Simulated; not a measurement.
Where the states of SrAg5 lie

```yaml
crystal:
  lattice:
    - [5.67500, 0.00000, 0.00000]
    - [-2.83750, 4.91469, 0.00000]
    - [0.00000, 0.00000, 4.61900]
  atoms:
    - { symbol: Sr, position: [0.00000, 0.00000, 0.00000] }
    - { symbol: Ag, position: [0.33333, 0.66667, 0.00000] }
    - { symbol: Ag, position: [0.66667, 0.33333, 0.00000] }
    - { symbol: Ag, position: [0.50000, 0.00000, 0.50000] }
    - { symbol: Ag, position: [0.50000, 0.50000, 0.50000] }
    - { symbol: Ag, position: [0.00000, 0.50000, 0.50000] }
```

The cell is COD entry 1509929, as deposited and not checked against the literature; nothing was relaxed.

Computed with an electronic-structure code, DFT, PBE, all-electron LAPW, scalar-relativistic.

Sampling and basis: a Γ-centred 6×6×6 k mesh, Fermi–Dirac smearing of 0.03 eV, basis error target 0.5 meV/atom, no spin polarisation.

States per eV and cell, averaged over 0.4 eV, from -7.4 to 6.8 eV, with energies (bin centres) from the Fermi level; empty bins are left out. The partial columns, the largest 4 alone, are projections on Löwdin-orthogonalised atomic shells (those that the program's projection atoms carry: the occupied ones and, for some elements, an empty d or f shell; other empty shells have no column), summed over atoms of an element. Weights on diffuse s and p shells depend on that basis and aren't pure angular character.

```csv
E (eV),total,Ag 4d,Ag 5s,Sr 5s,Ag 4s
-7.3,0.15,0.06,0.08,0.01,0.00
-6.9,0.87,0.43,0.39,0.02,0.01
-6.5,2.99,2.09,0.85,0.02,0.02
-6.1,6.60,5.41,1.08,0.06,0.01
-5.7,18.41,17.15,1.05,0.11,0.01
-5.3,18.76,17.65,0.80,0.19,0.01
-4.9,16.77,15.50,0.89,0.20,0.01
-4.5,16.42,15.36,0.79,0.10,0.00
-4.1,24.11,23.03,0.86,0.09,0.00
-3.7,16.32,15.35,0.81,0.03,0.00
-3.3,8.46,7.64,0.71,0.04,0.00
-2.9,2.59,1.76,0.73,0.06,0.00
-2.5,1.58,0.54,0.90,0.07,0.00
-2.1,0.74,0.18,0.46,0.05,0.00
-1.7,1.34,0.28,0.80,0.15,0.00
-1.3,1.87,0.35,1.04,0.28,0.00
-0.9,1.46,0.22,0.76,0.23,0.00
-0.5,1.52,0.19,0.75,0.23,0.00
-0.1,2.03,0.22,0.98,0.18,0.01
0.3,2.89,0.28,1.27,0.14,0.01
0.7,3.20,0.19,0.83,0.30,0.01
1.1,2.77,0.12,0.41,0.17,0.01
1.5,2.27,0.08,0.24,0.06,0.00
1.9,2.55,0.09,0.36,0.07,0.00
2.3,2.39,0.07,0.22,0.06,0.00
2.7,1.34,0.03,0.07,0.02,0.00
3.1,2.27,0.05,0.11,0.12,0.00
3.5,2.21,0.04,0.16,0.21,0.00
3.9,2.86,0.04,0.20,0.11,0.00
4.3,4.00,0.07,0.57,0.17,0.01
4.7,3.56,0.05,0.57,0.19,0.01
5.1,3.85,0.06,0.99,0.18,0.01
5.5,2.30,0.04,0.58,0.07,0.01
5.9,3.48,0.05,0.92,0.08,0.01
6.3,4.37,0.05,0.73,0.18,0.01
6.7,2.40,0.02,0.28,0.09,0.00
```

(1) Where is the centre of the filled Ag 4d states between -14 eV and the top of the filled states?

## Answers

(1) -4.62 eV from the Fermi level.

Cost: the run behind this (6 atoms in its input) took 1.7 min on 2 threads (processor not recorded). The program was a development build.
